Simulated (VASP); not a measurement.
Runs of VASP 6.6.1 on TiS. Symmetry: P-6m2, No. 187, hexagonal system. Conventional cell: a = 3.267 Å, b = 3.267 Å, c = 3.217 Å, α = 90.00°, β = 90.00°, γ = 120.00°. Around Ti (site symmetry -6m2) lie 6 S at 2.48 Å. Around S (site symmetry -6m2) lie 6 Ti at 2.48 Å. The cell comes from a database or a generator and needn't be the stable form of this composition.

| task | level | potentials or basis | spin | U | fixed moment (μB) | cell | k mesh | cutoff (eV) | smearing | cutoff of the response function | frequency points | LDAUTYPE | hund's J | target pressure | other keys | mesh quality | gap on the mesh (eV) | pressure (GPa) |
| --- | --- | --- | --- | --- | --- | --- | --- | --- | --- | --- | --- | --- | --- | --- | --- | --- | --- | --- |
| electrostatic potential | r2SCAN+U | VASP PAW PBE potentials, release 64 (Ti_sv, S_h) | off | Ti d U = 3.5 eV | - | volume scaled by 0.92 | 9 × 9 × 8 | 900 | gaussian 0.05 eV | - | - | - | - | - | - | not flagged | none | 22.9 |
| single point | PBE | VASP PAW PBE potentials, release 64 (Ti_sv_GW, S_GW) | off | - | - | as given | 5 × 5 × 4 | 400 | gaussian 0.02 eV | - | - | - | - | - | - | coarse | none | - |
| single point | RPBE+D3+U | VASP PAW PBE potentials, release 64 (Ti_sv, S) | collinear, random start | Ti d U = 4.5 eV, J = 0.5 eV | 0 | as given | 9 × 9 × 8 | 520 | fermi-dirac 0.02 eV | - | - | 2 | 0.5 | - | - | not flagged | - | (a) |
| single point | PBE+MBD-FI+U | VASP PAW PBE potentials, release 64 (Ti_pv, S) | off | Ti d U = 6 eV | - | as given | 9 × 9 × 8 | 520 | gaussian 0.05 eV | - | - | - | - | - | - | not flagged | none | 5.2 |
| single point | LDA | VASP PAW LDA potentials, release 64 (Ti_sv, S) | off | - | - | as given | 9 × 9 × 8 | 520 | gaussian 0.1 eV | - | - | - | - | - | - | not flagged | none | -8.9 |
| density of states | SCAN+D3+U | VASP PAW PBE potentials, release 64 (Ti_sv, S) | off | Ti d U = 5.3 eV, J = 1.0 eV | - | atoms moved at random, drawn with an rms of 0.02 Å | 9 × 9 × 8 | 520 | tetrahedron | - | - | 2 | 1 | - | ADDGRID = yes; LASPH = no | not flagged | none | 5.6 |
| relaxation of cell and atoms | RPBE+U | VASP PAW PBE potentials, release 64 (Ti_sv, S) | off | Ti d U = 1 eV | - | relaxed to 2 GPa | 9 × 9 × 8 | 600 | gaussian 0.01 eV | - | - | - | - | 2 GPa | PSTRESS = 20; EDIFFG = 0.001 | not flagged | none | 2.0 |

Problem. Estimate the missing entries.

Solution. (a) 4.4.

Caveats: some runs use coarse meshes; the PAW data sets were made with another functional, which shifts forces and pressure a little (some runs); U without spin polarisation on a metal has little footing (some runs); pairwise dispersion overbinds metals, which lowers pressure and volume (some runs); the cutoff is under 1.25 times the usual one of these potentials, so pressure, stress and relaxed cells hold a basis-set (Pulay) error (some runs); the total moment is fixed, so each spin has its own Fermi level (some runs); tetrahedron occupations give inexact forces and stress in metals (some runs); the cell is relaxed towards a set pressure, so the enthalpy falls and the energy may rise (some runs).

A gap of «none» marks a metal or a gap under the smearing width.

The runs don't all hold the same shells in valence.

Run times: 7 timed runs behind this (inputs of 2 atoms) took 4.8 s to 7.8 min of wall time each (median 59 s), on one MPI rank of Intel Xeon 6975P-C (Granite Rapids) or Intel Xeon Platinum 8259CL (Skylake/Cascade Lake). Of these: PBE single point, 4.8 s; LDA single point, 34 s; RPBE+D3+U single point, 59 s; RPBE+U cell relaxation, 70 s. Launch command of the longest: `mpirun -np 1 vasp_std > vasp.out`. Each time covers all that its run computed. The hosts were shared with other jobs, which can slow a run.
